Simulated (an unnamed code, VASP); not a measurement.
## AgI (Iodargyrite): VASP beside the unnamed code

File INCAR:

```
PREC = Accurate ; ENCUT = 520
EDIFF = 1E-7 ; ISMEAR = -1
SIGMA = 0.05 ; LREAL = F
LASPH = T ; NELM = 100
ALGO = Normal ; ISIF = 2
LWAVE = F ; LCHARG = F
GGA = PS ; NBANDS = 26
```

File KPOINTS:

```
regular mesh
0
Gamma
  7 7 4
```

POSCAR

```
AgI
1.0
    4.5591937027      0.0000000000      0.0000000000
   -2.2795968513      3.9483775673      0.0000000000
    0.0000000000      0.0000000000      7.4695286806
I Ag
2 2
Direct
    0.3333333333      0.6666666667      0.5000000000
    0.6666666667      0.3333333333      0.0000000000
    0.3333333333      0.6666666667      0.1300000000
    0.6666666667      0.3333333333      0.6300000000
```

File input.yaml:

```yaml
crystal:
  lattice:
    - [4.5591937027, 0.0, 0.0]
    - [-2.2795968513, 3.9483775673, 0.0]
    - [0.0, 0.0, 7.4695286806]
  atoms:
    - { symbol: I, position: [0.3333333333, 0.6666666667, 0.5] }
    - { symbol: I, position: [0.6666666667, 0.3333333333, 0.0] }
    - { symbol: Ag, position: [0.3333333333, 0.6666666667, 0.13] }
    - { symbol: Ag, position: [0.6666666667, 0.3333333333, 0.63] }
hamiltonian:
  xc: pbesol
  pseudopotentials: { kind: paw }
kpoints:
  mp_grid: { grid: [7, 7, 4] }
scf:
  occupations: { method: fermi_dirac, width: 0.05 }
output:
  forces: true
  stress: true
  eigenvalues: true
```

Change from the starting cell: volume scaled by 0.98.

Alike in both runs: task single point; functional PBEsol; k mesh 7 × 7 × 4; occupations fermi-dirac, width 0.05 eV; no spin polarisation.

```csv
,VASP,unnamed code
version,VASP 6.6.1,unnamed code
potentials or method,"VASP PAW PBE potentials, release 64 (I, Ag)",unnamed-code PAW
plane-wave cutoff (eV),520,420
valence electrons in the cell,36,72
```

The unnamed code gave:

```
gap on the k mesh at the Fermi level (eV)       : 1.24
least direct gap on the mesh (eV)               : 1.24
pressure (GPa)                                  : -0.1
largest component of the traceless stress (GPa) : 0.37
rms of the force components (eV/Å)              : 0.050
```

What did VASP give for the same quantities?

gap on the k mesh at the Fermi level (eV): 1.24; least direct gap on the mesh (eV): 1.24; pressure (GPa): -0.1; largest component of the traceless stress (GPa): 0.37; rms of the force components (eV/Å): 0.049.

Atom by atom the forces differ by 0.000 eV/Å (rms over components). The two sets of potentials don't hold the same shells in valence.

Caveats: spin-orbit coupling is left out, which moves the levels of the heavy elements; the PAW data sets were made with another functional, which shifts forces and pressure a little (VASP); odd divisions of the mesh miss points on the zone boundary, where band edges often lie, so the gap on the mesh can be too wide (unnamed code); the PAW data sets come from PBE, with cores solved anew for the run's functional, which leaves a small shift of forces and pressure (unnamed code).

Run times:

|  | VASP | unnamed code |
| --- | --- | --- |
| wall time | not given | 6.4 s |
| run on | 1 core | 2 threads |
| processor | Intel Xeon Platinum 8259CL (Skylake/Cascade Lake) | Intel Xeon at 2.7 GHz |
| launch command | `mpirun -np 1 vasp_std > vasp.out` | `dft run input.yaml --threads 2 --pin off --max-ram 5632MiB --backend cpu --events-out ev --progress --plain --runs-dir out` |

Each time is that of a single run on a shared host, so it is rough. A run may also have computed things that aren't shown. The unnamed code was a development build.
